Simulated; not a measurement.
The system is Mo.

```
CELL_PARAMETERS angstrom
-1.58381 1.58381 1.58381
1.58381 -1.58381 1.58381
1.58381 1.58381 -1.58381
ATOMIC_POSITIONS crystal
Mo 0.00000 0.00000 0.00000
```

| Property | Result |
| --- | --- |
| Program | unnamed code |
| Task | relaxation of cell and atoms |
| Functional | r2SCAN |
| Potentials or basis | all-electron LAPW, scalar-relativistic |
| Basis error allowed | 0.001 eV/atom |
| k mesh | 12 × 12 × 12 |
| Occupations | fermi-dirac, width 0.05 eV |
| Spin | no spin polarisation |

At the start: volume 15.89 Å³/atom.

Question: Where does the relaxation end?

Answer: Over 4 steps the energy falls by 3.9 meV/atom and the volume is 15.62 Å³/atom (-1.7 %); space group Im-3m (No. 229, to 0.05 Å).

The path:
| step | energy change (eV) | largest force (eV/Å) | volume (Å³) |
| --- | --- | --- | --- |
| 1 | 0.0000 | 0.0000 | 15.89 |
| 2 | -0.0038 | 0.0000 | 15.64 |
| 3 | -0.0039 | 0.0000 | 15.62 |
| 4 | -0.0039 | 0.0000 | 15.62 |

Final structure:
```
Mo
1.0
    -1.57481    1.57481    1.57481
     1.57481   -1.57481    1.57481
     1.57481    1.57481   -1.57481
Mo
1
Cartesian
  0.0000 0.0000 0.0000
```

The r2SCAN cell relaxation behind this needed 20 s of wall time on one thread of Arm Neoverse V2, with a peak memory of 0.31 GiB. Command: `dft run input.yaml --threads 1 --pin off --max-ram 3072MiB --backend cpu --events-out ev --progress --plain --runs-dir out`. The host was shared, so the time is rough. The program was a development build.
